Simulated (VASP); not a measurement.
Crystal: TaSe2.

```
Ta Se
1.0
     3.50985    0.00000    0.00000
    -1.75492    3.03962    0.00000
     0.00000    0.00000    6.59960
Ta Se
1 2
Direct
  0.00000 0.00000 0.00000
  0.33333 0.66667 0.24661
  0.66667 0.33333 0.75339
```

The cell is a database's computed one.

Base run:

| Quantity | Value |
| --- | --- |
| Program | VASP 6.6.1 |
| Functional | TPSS |
| Potentials or basis | VASP PAW PBE potentials, release 64 (Ta_pv, Se) |
| Cutoff | 520 eV |
| k mesh | 9 × 9 × 4 |
| Occupations | fermi-dirac, width 0.05 eV |
| Spin | no spin polarisation |

Its results: pressure 0.5 GPa; largest force 0.316 eV/Å.

Question: The run is repeated on the same cell with these changes: functional from TPSS to revTPSS. What comes out?

Answer: Pressure -1.3 GPa; largest force 0.192 eV/Å.

Caveats: the PAW data sets were made with another functional, which shifts forces and pressure a little; this functional lacks dispersion, which binds the layers, so the pressure and a relaxed spacing across them are unreliable.

Wall times with 3 atoms in the input: TPSS band structure, 7.2 min; revTPSS band structure, 8.1 min. They ran on one MPI rank of Intel Xeon Platinum 8488C (Sapphire Rapids). Launch command: `mpirun -np 1 vasp_std > vasp.out`. This isn't a like-for-like benchmark. The hosts were shared with other jobs.
